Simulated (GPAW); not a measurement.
# Ti (P6_3/mmc) in GPAW: notebook, part 2 of 2

GPAW 26.7.0. The steps go on from the part before.

**3. Relaxation of cell and atoms, PBEsol, target pressure 2 GPa, at which the enthalpy is minimised**

Input file run.py:

```python
from ase import Atoms
from ase.filters import FrechetCellFilter
from ase.io import write
from ase.optimize import BFGS
from ase.units import GPa
from gpaw import GPAW, PW, setup_paths

setup_paths.insert(0, '.')

atoms = Atoms(['Ti', 'Ti'],
              cell=[[2.95, 0.0, 0.0],
                    [-1.475, 2.5547749412, 0.0],
                    [0.0, 0.0, 4.68]],
              scaled_positions=[[0.6666666667, 0.3333333333, 0.75],
                                [0.3333333333, 0.6666666667, 0.25]],
              pbc=True)

calc = GPAW(mode=PW(600),
            xc='PBEsol',
            kpts={'size': (8, 8, 4), 'gamma': True},
            occupations={'name': 'fermi-dirac', 'width': 0.05},
            nbands=24,
            convergence={'density': 1e-05, 'forces': 0.0001},
            maxiter=150,
            txt='gpaw.txt')
atoms.calc = calc
opt = BFGS(FrechetCellFilter(atoms, scalar_pressure=2 * GPa), trajectory='relax.traj', logfile='-')
done = opt.run(fmax=0.02, steps=60)
calc.write('gs.gpw')
write('result.traj', atoms)
print('Converged:', done)
print('Cell:', atoms.cell.cellpar().round(4))
print('Volume:', round(atoms.get_volume(), 4))
print(atoms.get_scaled_positions().round(5))
```

Potentials or basis: PAW data sets generated in the run's folder for this functional, pw.

The run is started by

```
$ gpaw-setup -f PBEsol Ti
$ OMP_NUM_THREADS=1 python run.py
```

gpaw.txt:

```text
__  _  _
 | _ |_)|_||  |
 |__||  | ||/\| - 26.7.0

Input parameters:
  mode=PW(ecut=600.0),
  convergence={'density': 1e-05, 'forces': 0.0001},
  kpts=MonkhorstPack(size=(8, 8, 4), gamma=True),
  maxiter=150,
  nbands=24,
  occupations=Occupations(name='fermi-dirac', width=0.05),
  xc=XC(name='PBEsol')

Diagonalizing LCAO Hamiltonian
Converting LCAO to pw mode

          Ti

        Ti

Atoms  # Å, Bohr magnetons
|   | symbol |         x |        y |        z |    initial magnetic moments |
|---|--------|-----------|----------|----------|-----------------------------|
| 0 |     Ti |  1.475000 | 0.851592 | 3.510000 | ( 0.0000,  0.0000,  0.0000) |
| 1 |     Ti | -0.000000 | 1.703183 | 1.170000 | ( 0.0000,  0.0000,  0.0000) |
[... 429 lines left out ...]
Atoms  # Å, Bohr magnetons
|   | symbol |         x |        y |        z |    initial magnetic moments |
|---|--------|-----------|----------|----------|-----------------------------|
| 0 |     Ti |  1.438948 | 0.830777 | 3.412512 | ( 0.0000,  0.0000,  0.0000) |
| 1 |     Ti | -0.000000 | 1.661554 | 1.137505 | ( 0.0000,  0.0000,  0.0000) |

Unit cell  # Å
| periodic |         x |         y |        z |  lengths |     angles |
|----------|-----------|-----------|----------|----------|------------|
|      yes |  2.877896 | -0.000000 | 0.000000 | 2.877896 |  90.000000 |
|      yes | -1.438948 |  2.492331 | 0.000000 | 2.877896 |  90.000000 |
|      yes |  0.000000 | -0.000000 | 4.550017 | 4.550017 | 120.000000 |

Number of symmetries: 12
Symmetry operations  # r_c * U_cc + t_c -> r_c
|    | kind |            matrix            |
|----|------|------------------------------|
|  0 |  σ   |  1, 1, 0,  0,-1, 0,  0, 0, 1 |
|  1 |  S6  |  1, 1, 0, -1, 0, 0,  0, 0,-1 |
|  2 |  E   |  1, 0, 0,  0, 1, 0,  0, 0, 1 |
|  3 |  C2  |  1, 0, 0, -1,-1, 0,  0, 0,-1 |
|  4 |  C2  |  0, 1, 0,  1, 0, 0,  0, 0,-1 |
|  5 |  C3  |  0, 1, 0, -1,-1, 0,  0, 0, 1 |
|  6 |  S6  |  0,-1, 0,  1, 1, 0,  0, 0,-1 |
|  7 |  σ   |  0,-1, 0, -1, 0, 0,  0, 0, 1 |
|  8 |  σ   | -1, 0, 0,  1, 1, 0,  0, 0, 1 |
|  9 |  i   | -1, 0, 0,  0,-1, 0,  0, 0,-1 |
| 10 |  C3  | -1,-1, 0,  1, 0, 0,  0, 0, 1 |
| 11 |  C2  | -1,-1, 0,  0, 1, 0,  0, 0,-1 |
[... 189 lines left out ...]
Atoms  # Å, Bohr magnetons
|   | symbol |         x |        y |        z |    initial magnetic moments |
|---|--------|-----------|----------|----------|-----------------------------|
| 0 |     Ti |  1.440923 | 0.831917 | 3.416213 | ( 0.0000,  0.0000,  0.0000) |
| 1 |     Ti | -0.000000 | 1.663834 | 1.138738 | ( 0.0000,  0.0000,  0.0000) |

Unit cell  # Å
| periodic |         x |         y |         z |  lengths |     angles |
|----------|-----------|-----------|-----------|----------|------------|
|      yes |  2.881845 | -0.000000 |  0.000000 | 2.881845 |  90.000000 |
|      yes | -1.440923 |  2.495751 | -0.000000 | 2.881845 |  90.000000 |
|      yes |  0.000000 |  0.000000 |  4.554951 | 4.554951 | 120.000000 |

Number of symmetries: 12
Symmetry operations  # r_c * U_cc + t_c -> r_c
|    | kind |            matrix            |
|----|------|------------------------------|
|  0 |  σ   |  1, 1, 0,  0,-1, 0,  0, 0, 1 |
|  1 |  S6  |  1, 1, 0, -1, 0, 0,  0, 0,-1 |
|  2 |  E   |  1, 0, 0,  0, 1, 0,  0, 0, 1 |
|  3 |  C2  |  1, 0, 0, -1,-1, 0,  0, 0,-1 |
|  4 |  C2  |  0, 1, 0,  1, 0, 0,  0, 0,-1 |
|  5 |  C3  |  0, 1, 0, -1,-1, 0,  0, 0, 1 |
|  6 |  S6  |  0,-1, 0,  1, 1, 0,  0, 0,-1 |
|  7 |  σ   |  0,-1, 0, -1, 0, 0,  0, 0, 1 |
|  8 |  σ   | -1, 0, 0,  1, 1, 0,  0, 0, 1 |
|  9 |  i   | -1, 0, 0,  0,-1, 0,  0, 0,-1 |
| 10 |  C3  | -1,-1, 0,  1, 0, 0,  0, 0, 1 |
| 11 |  C2  | -1,-1, 0,  0, 1, 0,  0, 0,-1 |
[... 400 lines left out ...]
Atoms  # Å, Bohr magnetons
|   | symbol |         x |        y |        z |    initial magnetic moments |
|---|--------|-----------|----------|----------|-----------------------------|
| 0 |     Ti |  1.442971 | 0.833099 | 3.407315 | ( 0.0000,  0.0000,  0.0000) |
| 1 |     Ti | -0.000000 | 1.666199 | 1.135774 | ( 0.0000,  0.0000,  0.0000) |

Unit cell  # Å
| periodic |         x |         y |         z |  lengths |     angles |
|----------|-----------|-----------|-----------|----------|------------|
|      yes |  2.885941 | -0.000000 | -0.000000 | 2.885941 |  90.000000 |
|      yes | -1.442971 |  2.499298 | -0.000000 | 2.885941 |  90.000000 |
|      yes |  0.000000 | -0.000000 |  4.543089 | 4.543089 | 120.000000 |

Number of symmetries: 12
Symmetry operations  # r_c * U_cc + t_c -> r_c
|    | kind |            matrix            |
|----|------|------------------------------|
|  0 |  σ   |  1, 1, 0,  0,-1, 0,  0, 0, 1 |
|  1 |  S6  |  1, 1, 0, -1, 0, 0,  0, 0,-1 |
|  2 |  E   |  1, 0, 0,  0, 1, 0,  0, 0, 1 |
|  3 |  C2  |  1, 0, 0, -1,-1, 0,  0, 0,-1 |
|  4 |  C2  |  0, 1, 0,  1, 0, 0,  0, 0,-1 |
|  5 |  C3  |  0, 1, 0, -1,-1, 0,  0, 0, 1 |
|  6 |  S6  |  0,-1, 0,  1, 1, 0,  0, 0,-1 |
|  7 |  σ   |  0,-1, 0, -1, 0, 0,  0, 0, 1 |
|  8 |  σ   | -1, 0, 0,  1, 1, 0,  0, 0, 1 |
|  9 |  i   | -1, 0, 0,  0,-1, 0,  0, 0,-1 |
| 10 |  C3  | -1,-1, 0,  1, 0, 0,  0, 0, 1 |
| 11 |  C2  | -1,-1, 0,  0, 1, 0,  0, 0,-1 |
[... 175 lines left out ...]
Forces  # eV/Ang
|        x |       y |        z |
|----------|---------|----------|
|  0.00000 | 0.00000 |  0.00003 |  # Ti   0
| -0.00000 | 0.00000 | -0.00003 |  # Ti   1

# Writing to gs.gpw (mode='')
```

Results:

* Free energy: -14.3639 eV
* Relaxed volume: 16.38 Å³/atom
* Relaxed cell: a = 2.886 Å, b = 2.886 Å, c = 4.543 Å, α = 90.00°, β = 90.00°, γ = 120.00°
* Space group after relaxing (to 0.05 Å): P6_3/mmc (No. 194)
* Energy change on relaxing (the enthalpy is what falls): -12.8 meV/atom
* Ionic steps: 6
* Pressure after relaxing: 2.0 GPa
* Band gap on the k mesh: none (metal or under the smearing width)

Step by step:
```tsv
step	energy change (eV)	largest force (eV/Å)	pressure (GPa)	volume (Å³)
1	0.0000	0.0000	-6.41	35.27
2	-0.0198	0.0000	-4.38	34.58
3	-0.0227	0.0000	2.50	32.64
4	-0.0254	0.0000	2.00	32.76
5	-0.0255	0.0000	1.97	32.77
6	-0.0256	0.0000	1.97	32.77
```

Final structure:
```cif
data_structure
_symmetry_space_group_name_H-M 'P 1'
_symmetry_Int_Tables_number 1
_cell_length_a 2.8859
_cell_length_b 2.8859
_cell_length_c 4.5431
_cell_angle_alpha 90.000
_cell_angle_beta 90.000
_cell_angle_gamma 120.000
_cell_volume 32.77
loop_
_atom_site_label
_atom_site_type_symbol
_atom_site_fract_x
_atom_site_fract_y
_atom_site_fract_z
_atom_site_occupancy
Ti1 Ti 0.66667 0.33333 0.75000 1
Ti2 Ti 0.33333 0.66667 0.25000 1
```

Caveat: the real-space grid changes only in steps as the cell moves.

**4. Relaxation of cell and atoms, PBEsol, target pressure 5 GPa, at which the enthalpy is minimised**

run.py, as its differences from that of step 3:

```diff
@@ -26,3 +26,3 @@
 atoms.calc = calc
-opt = BFGS(FrechetCellFilter(atoms, scalar_pressure=2 * GPa), trajectory='relax.traj', logfile='-')
+opt = BFGS(FrechetCellFilter(atoms, scalar_pressure=5 * GPa), trajectory='relax.traj', logfile='-')
 done = opt.run(fmax=0.02, steps=60)
```

The run is started by

```
$ gpaw-setup -f PBEsol Ti
$ OMP_NUM_THREADS=1 python run.py
```

It converged, with:

```
Free energy                                            : -14.3438 eV
Relaxed volume                                         : 16.02 Å³/atom
Relaxed cell                                           : a = 2.864 Å, b = 2.864 Å, c = 4.511 Å, α = 90.00°, β = 90.00°, γ = 120.00°
Space group after relaxing (to 0.05 Å)                 : P6_3/mmc (No. 194)
Energy change on relaxing (the enthalpy is what falls) : -2.8 meV/atom
Ionic steps                                            : 6
Pressure after relaxing                                : 5.0 GPa
Band gap on the k mesh                                 : none (metal or under the smearing width)
```

Step by step:
```csv
step,energy change (eV),largest force (eV/Å),pressure (GPa),volume (Å³)
1,0.0000,0.0000,-6.41,35.27
2,-0.0246,0.0000,-3.62,34.33
3,0.0019,0.0000,5.84,31.86
4,-0.0059,0.0000,4.97,32.05
5,-0.0058,0.0000,4.99,32.05
6,-0.0057,0.0000,5.02,32.04
```

Final structure:
```
Ti
1.0
     2.86375    0.00000    0.00000
    -1.43187    2.48008    0.00000
     0.00000    0.00000    4.51138
Ti
2
Direct
  0.66667 0.33333 0.75000
  0.33333 0.66667 0.25000
```

Levels at points of the mesh, in eV from the Fermi level:
| k point | band 8 | band 9 | band 10 | band 11 | band 12 | band 13 | band 14 | band 15 | band 16 | band 17 |
| --- | --- | --- | --- | --- | --- | --- | --- | --- | --- | --- |
| (0.00, 0.00, 0.00) | -32.35 | -6.38 | -2.92 | 0.78 | 0.78 | 0.97 | 1.03 | 1.35 | 1.35 | 1.71 |
| (0.00, 0.00, 0.50) | -32.42 | -4.41 | -4.41 | 0.08 | 0.08 | 0.66 | 0.66 | 0.66 | 0.66 | 3.08 |
| (0.50, 0.50, 0.00) | -32.44 | -2.48 | -2.45 | -2.10 | -0.58 | 0.42 | 0.69 | 1.30 | 3.67 | 3.94 |
| (0.50, 0.50, 0.50) | -32.56 | -2.80 | -2.80 | -0.94 | -0.94 | 1.52 | 1.52 | 1.84 | 1.84 | 3.83 |

Caveat: the real-space grid changes only in steps as the cell moves.

**5. The runs side by side**

```tsv
cell	target pressure	gap on the mesh (eV)	pressure (GPa)
relaxed	-	none	0.0
relaxed to 2 GPa	2 GPa	none	2.0
relaxed to 5 GPa	5 GPa	none	5.0
```

Alike in all rows: task relaxation of cell and atoms; level PBEsol; potentials or basis PAW data sets generated in the run's folder for this functional, pw; no spin polarisation; k mesh 8 × 8 × 4; cutoff (eV) 600; smearing fermi-dirac 0.05 eV.

Caveats: the real-space grid changes only in steps as the cell moves.

Absolute energies hang on the potentials; compare differences alone.
